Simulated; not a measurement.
# CdTe: stiffness from a series of strains

```
CELL_PARAMETERS angstrom
3.06529 -3.09461 0.00000
3.06529 3.09461 0.00000
0.00000 0.00000 6.09065
ATOMIC_POSITIONS crystal
Cd 0.27703 0.72297 0.75000
Cd 0.72297 0.27703 0.25000
Te 0.76614 0.23386 0.75000
Te 0.23386 0.76614 0.25000
```

Atom numbers follow the list: Cd1, Cd2, Te3, Te4.

Structure from Materials Project entry mp-1066480 (possibly hypothetical), not relaxed further.

No spin–orbit coupling, which matters for the heavy atoms here.

Theory: DFT, PBEsol, all-electron LAPW, scalar-relativistic.

The runs use a Γ-centred 9×9×6 k mesh, Fermi–Dirac smearing of 0.05 eV, basis error target 1 meV/atom, no spin polarisation.

The strain is applied along the Cartesian axes of the cell as listed (the other components stay zero). Fractional coordinates are held (clamped ions).

σ is the change of stress from the unstrained cell, whose pressure is -3.21 GPa (positive in compression); in σ tension is positive, so slopes are stress–strain coefficients at that pressure. In a metal the k mesh adds noise.

Only quantities that a quadratic follows smoothly over the whole series are listed; rougher ones are left out.

```tsv
εxx = εyy	σzz (GPa)	σxx (GPa)
-0.0300	-1.78	-3.54
-0.0100	-0.56	-1.00
0.0000	0.00	0.00
0.0100	0.52	0.86
0.0200	1.00	1.58
0.0300	1.44	2.17
```

(1) Fit the series and read off the stiffness at zero strain.

(2) One run, at εxx = εyy = -0.0200, is withheld. Predict its row.

## Answers

(1) Least-squares fits y = p0 + p1 x + p2 x² to the rows give σzz (GPa): p1 = 53.7, p2 = -190; σxx (GPa): p1 = 94.8, p2 = -770. So C13 + C23 = 54 GPa and C11 + C12 = 95 GPa, for these axes.

(2) The fits give -1.15, -2.20; the run gave -1.16, -2.18.

Cost: 7 timed runs behind this (inputs of 4 atoms) took 50 s to 2.3 min of wall time each (median 62 s), on one thread of Arm Neoverse V1 or Intel Xeon 6975P-C (Granite Rapids). Launch command: `dft run input.yaml --threads 1 --pin off --max-ram 6144MiB --backend cpu --events-out ev --progress --plain --runs-dir out`. The hosts were shared, and the program was a development build.
